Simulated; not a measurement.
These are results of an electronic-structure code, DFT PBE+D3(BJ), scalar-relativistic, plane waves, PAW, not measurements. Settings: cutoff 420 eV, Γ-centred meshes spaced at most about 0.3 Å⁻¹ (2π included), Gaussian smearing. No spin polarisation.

Each guess is relaxed in cell and atoms at zero pressure, on a coarse mesh first where it starts far from rest and then on a converged one. The steps can't lower the symmetry of the start, but it can rise. Energies are static (0 K, no zero-point motion).

This guess for SnSe2 isn't its lowest structure:

```xyz
3
Lattice="3.1118 0.0000 0.0000 -1.5559 2.6949 0.0000 0.0000 0.0000 6.1928" Properties=species:S:1:pos:R:3 pbc="T T T"
Sn    0.0000    0.0000    3.0964
Se    0.0000    1.7966    1.5750
Se    0.0000    1.7966    4.6178
```

Question: Where does the relaxation end?

Answer: P-6m2 at 17.3 Å³/atom → P-6m2 at 28.7 Å³/atom. Conventional cell: a = 4.113 Å, c = 5.869 Å. Sn is surrounded by 6 Se at 2.91 Å; Se is surrounded by 1 Se at 2.49 Å and 3 Sn at 2.91 Å.

```cif
data_structure
_symmetry_space_group_name_H-M 'P 1'
_symmetry_Int_Tables_number 1
_cell_length_a 4.1129
_cell_length_b 4.1129
_cell_length_c 5.8693
_cell_angle_alpha 90.000
_cell_angle_beta 90.000
_cell_angle_gamma 120.000
_cell_volume 85.98
loop_
_atom_site_label
_atom_site_type_symbol
_atom_site_fract_x
_atom_site_fract_y
_atom_site_fract_z
_atom_site_occupancy
Sn1 Sn 0.00000 0.00000 0.50000 1
Se1 Se 0.33333 0.66667 0.21213 1
Se2 Se 0.33333 0.66667 0.78787 1
```

Question: Compare it with the lowest SnSe2 structure at this level.

Answer: It lies 149 meV/atom above the lowest of the 3 forms computed, a structure that the Crystallography Open Database (COD) lists, of the cadmium iodide type. Space group P-3m1 (No. 164), trigonal, a = 3.842 Å, c = 5.992 Å. Sn has 6 Se at 2.73 Å; around Se lie 3 Sn at 2.73 Å. That form has 25.5 Å³/atom and a gap of 0.46 eV on its mesh; the guess's end has 0.67 eV. Counting Se atoms around Sn (those within 1.25 times the shortest such distance or 1.15 times the sum of covalent radii), the guess's end and the lowest form both have Sn 6. The guess's end holds Se–Se pairs (shortest 2.49 Å); in the lowest form the shortest Se–Se distance is 3.57 Å.

Kohn–Sham gaps at this level usually fall short of measured ones. Some structure types and database cells were kept out of the candidates from the start, so a known form may be missing.
